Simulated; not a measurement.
A surface is cut from this relaxed crystal of AlCl3:

```xyz
8
Lattice="2.9669 -5.1378 0.0053 2.9669 5.1378 0.0053 -1.9212 0.0000 6.2515" Properties=species:S:1:pos:R:3 pbc="T T T"
Al    2.9669   -3.4256    0.0053
Al    2.9669    3.4256    0.0053
Cl   -0.0177    1.8457    4.9272
Cl    4.0302    1.8457    1.3349
Cl    4.0302   -1.8457    1.3349
Cl   -0.0177   -1.8457    4.9272
Cl    0.8310    0.0000    1.3313
Cl    3.1815    0.0000    4.9309
```

Miller indices refer to the conventional cell of C2/m (No. 12), a = 5.934 Å, b = 10.276 Å, c = 6.540 Å, α = 90.00°, β = 106.98°, γ = 90.00°. The bulk's gap is 5.30 eV.

The (001) slab of 6 planes, 8.9 Å thick with 15 Å of vacuum as cut; outer planes Cl (top) and Cl (bottom).

These are results of DFT PBEsol, scalar-relativistic, plane waves, PAW, not measurements. Cutoff 420 eV; k points 6×6×1 on the computed 16-atom cell (Γ-centred); Gaussian smearing, width 0.05 eV; no spin polarisation. A dipole correction removes the field between periodic images along c.

The surface energy is small: either the cut is weakly bound (this functional has no dispersion correction), or the bulk reference is not the lowest structure.

Results for the relaxed slab:

```yaml
Surface_energy_mean_of_both_faces: 0.00 J/m²
Gap_of_the_slab_on_the_mesh: 5.42 eV
```

Relaxation lowers the energy by 0.000 J/m² a face; the largest move is 0.000 Å.

```json
{"plane (bottom to top)": "1", "atoms": "Cl3", "spacing to next, bulk (Å)": "1.328", "relaxed (Å)": "1.328", "change (%)": "0.0", "rumpling (Å)": "0.002"}
{"plane (bottom to top)": "2", "atoms": "Al2", "spacing to next, bulk (Å)": "1.328", "relaxed (Å)": "1.328", "change (%)": "0.0", "rumpling (Å)": "0.000"}
{"plane (bottom to top)": "3", "atoms": "Cl3", "spacing to next, bulk (Å)": "3.598", "relaxed (Å)": "3.598", "change (%)": "0.0", "rumpling (Å)": "0.002"}
{"plane (bottom to top)": "4", "atoms": "Cl3", "spacing to next, bulk (Å)": "1.328", "relaxed (Å)": "1.328", "change (%)": "0.0", "rumpling (Å)": "0.002"}
{"plane (bottom to top)": "5", "atoms": "Al2", "spacing to next, bulk (Å)": "1.328", "relaxed (Å)": "1.328", "change (%)": "0.0", "rumpling (Å)": "0.000"}
{"plane (bottom to top)": "6", "atoms": "Cl3", "spacing to next, bulk (Å)": "", "relaxed (Å)": "", "change (%)": "", "rumpling (Å)": "0.002"}
```

Wall time of the runs, where recorded: PBEsol single point (2 runs, 8 to 16 atoms), 21 to 40 s each; PBEsol cell relaxation (8 atoms), 40 s; PBEsol relaxation (16 atoms), 77 s. They ran on 2 threads of AMD EPYC 7R43 (Zen 3) or Arm Neoverse V2. Launch command: `dft run input.yaml --threads 2 --pin off --max-ram 5120MiB --backend cpu --events-out ev --progress --plain --runs-dir out`. Each time covers all that its run computed. The hosts were shared with other jobs. The program was a development build.
